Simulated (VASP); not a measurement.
The system is ZnPt.

```
Pt Zn
1.0
     2.86400    0.00000    0.00000
     0.00000    2.86400    0.00000
     0.00000    0.00000    3.51000
Pt Zn
1 1
Direct
  0.00000 0.00000 0.00000
  0.50000 0.50000 0.50000
```

Base run:

* Program: VASP 6.6.1
* Functional: PW91
* Potentials or basis: VASP PAW PBE potentials, release 64 (Pt, Zn)
* Cutoff: 520 eV
* k mesh: 9 × 9 × 8
* Occupations: fermi-dirac, width 0.05 eV
* Spin: no spin polarisation

Its results: pressure 4.0 GPa.

**Question.** After a change of settings the same cell gave: pressure -5.4 GPa. Which change was it?
A. functional from PW91 to PBEsol
B. functional from PW91 to LDA; potentials or basis from VASP PAW PBE potentials, release 64 (Pt, Zn) to VASP PAW LDA potentials, release 64 (Pt, Zn)
C. functional from PW91 to r2SCAN; further incar settings from ALGO = Fast; EDIFF = 1e-07 to ALGO = Normal; EDIFF = 1e-07
D. functional from PW91 to SCAN; further incar settings from ALGO = Fast; EDIFF = 1e-07 to ALGO = Normal; EDIFF = 1e-07

**Answer.** A.

PBEsol binds more tightly than PW91, so the same cell stands under less pressure.

Caveats: the PAW data sets were made with another functional, which shifts forces and pressure a little.

Runs at the PBE level aren't shown here.

Time and hardware: 11 timed runs behind this (inputs of 2 atoms) took 2 to 9.4 min of wall time each (median 2.2 min), on one MPI rank of AMD EPYC 7571. Of these: PBEsol band structure, 2 min; LDA band structure, 2.1 min; PW91 band structure, 2.2 min; r2SCAN band structure, 9 min; SCAN band structure, 9.4 min. This isn't a like-for-like benchmark. The hosts were shared, so the times are rough.
